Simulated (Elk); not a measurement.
ThS in Elk: convergence with k mesh

Crystal: ThS.

```
Th S
1.0
     0.00000    2.84100    2.84100
     2.84100    0.00000    2.84100
     2.84100    2.84100    0.00000
Th S
1 1
Direct
  0.00000 0.00000 0.00000
  0.50000 0.50000 0.50000
```

```yaml
Program: Elk 11.2.3 (patched build)
Task: convergence study
Functional: PBE
Potentials_or_basis: APW+lo
rgkmax: 8
k_mesh: 2 × 2 × 2
Occupations: fermi-dirac, width 0.05 eV
Spin: no spin polarisation
```

These are the settings of the first run; the series varies k mesh, with any setting tied to it.

Hardware: 4 threads of Intel(R) Xeon(R) Platinum 8259CL CPU @ 2.50GHz (Skylake/Cascade Lake) (shared host).

| k mesh | energy less the tightest run, at zero smearing (meV/atom) | SCF cycles | CPU time (s) | peak memory (GiB) |
| --- | --- | --- | --- | --- |
| 2 × 2 × 2 | 111.78 | 18 | 21 | 0.14 |
| 3 × 3 × 3 | 109.34 | 17 | 19 | 0.13 |
| 4 × 4 × 4 | -2.92 | 17 | 25 | 0.14 |
| 5 × 5 × 5 | 32.74 | 17 | 27 | 0.14 |
| 6 × 6 × 6 | 32.03 | 17 | 33 | 0.14 |
| 8 × 8 × 8 | 12.64 | 17 | 49 | 0.14 |
| 10 × 10 × 10 | 0.82 | 17 | 63 | 0.15 |
| 12 × 12 × 12 | 0.00 | 17 | 87 | 0.16 |

Against the tightest run, the energy stays within 1 meV/atom from 10 × 10 × 10 on. Meshes of other sizes hit other points, so gaps and Fermi surfaces needn't settle smoothly. The tightest run that finished is the yardstick and may itself not be fully converged.

Caveat, for the tightest run too: spin-orbit coupling is left out, which moves the levels of the heavy elements.
